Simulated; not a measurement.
HfS2 (P-3m1) from a database structure, relaxed with r2SCAN+rVV10, was run under altered settings. All numbers are computed, without spin polarisation but where a row says otherwise.

```yaml
crystal:
  lattice:
    - [3.63025, 0.00000, 0.00000]
    - [-1.81512, 3.14388, 0.00000]
    - [0.00000, 0.00000, 5.87871]
  atoms:
    - { symbol: Hf, position: [0.00000, 0.00000, 0.00000] }
    - { symbol: S, position: [0.66667, 0.33333, 0.75538] }
    - { symbol: S, position: [0.33333, 0.66667, 0.24462] }
```

The base run's other keys:
```yaml
kpoints:
  mp_grid: { grid: [6, 6, 2] }
hamiltonian:
  xc: hse06
scf:
  occupations: { method: fixed }
  n_extra_bands: 4
```

It takes 19 iterations with 1315 plane waves at 420 eV and 14 k points, and leaves a mean stress of +1.32 GPa. The gap over this mesh is 1.871 eV. It ran on 4 threads of Intel(R) Xeon(R) Platinum 8559C (Emerald Rapids), on a shared host.

Outcomes, with energy and stress as changes against the base:
```csv
setting,outcome,ΔF (meV/atom),Δ mean stress (GPa),gap on the mesh (eV),iterations,wall time
"PBE hybrid, exx coeff 0.35, omega 0.1 1/Å",converged,–,-0.4,2.683,24,12 s
"PBE hybrid, exx coeff 0.3, omega 0.1 1/Å",converged,–,-0.3,2.433,22,11 s
"PBE hybrid, exx coeff 0.05, omega 0.5 1/Å",converged,–,+0.8,1.109,13,9.1 s
"PBE hybrid, exx coeff -0.2, omega 0.2078 1/Å",refused,–,–,–,–,0.02 s
scf.occupations: fermi_dirac 0.5,"converged, warned",-28,0.0,1.874,28,12 s
```
A dash marks a value that wasn't obtained or can't be compared. Stress is positive in compression. The base took 10 s. The base's mesh is coarse for a hybrid, so its own values aren't converged.

- PBE hybrid, exx coeff 0.35, omega 0.1 1/Å. That is 35 % exact exchange, screened with ω = 0.1 1/Å, against HSE06's 25 % screened at 0.208 1/Å. The mean stress moves by -0.4 GPa and the gap on the mesh by +0.813 eV (to 2.683). Totals of different functionals aren't comparable. The program warns that on this mesh the truncation of the exchange isn't bounded, so part of the change can be an error of the mesh.
- PBE hybrid, exx coeff 0.3, omega 0.1 1/Å. That is 30 % exact exchange, screened with ω = 0.1 1/Å, against HSE06's 25 % screened at 0.208 1/Å. The mean stress moves by -0.3 GPa and the gap on the mesh by +0.562 eV (to 2.433). Totals of different functionals aren't comparable. The program warns that on this mesh the truncation of the exchange isn't bounded, so part of the change can be an error of the mesh.
- PBE hybrid, exx coeff 0.05, omega 0.5 1/Å. That is 5 % exact exchange, screened with ω = 0.5 1/Å, against HSE06's 25 % screened at 0.208 1/Å. The mean stress moves by +0.8 GPa and the gap on the mesh by -0.762 eV (to 1.109). Totals of different functionals aren't comparable.
- PBE hybrid, exx coeff -0.2, omega 0.2078 1/Å. The program doesn't start. Error: invalid value for `hamiltonian.xc.exx.coeff`: must be finite and in (0, 1]; got -0.2
- scf.occupations: fermi_dirac 0.5. The free energy moves by -28 meV an atom, the mean stress by 0.0 GPa and the gap on the mesh by +0.003 eV (to 1.874). The term −TS is -113 meV an atom. A width of 0.5 eV moves electrons across a gap of 1.87 eV: this is no longer the ground state. Warned: orbital symmetrization skipped.

Spin-orbit coupling is left out, which matters wherever the heavy atoms make up the band edges.

The program warns that its thresholds are loose for a hybrid's stress.

The meshes of the hybrids are coarse, so their gaps aren't converged to the digits shown.
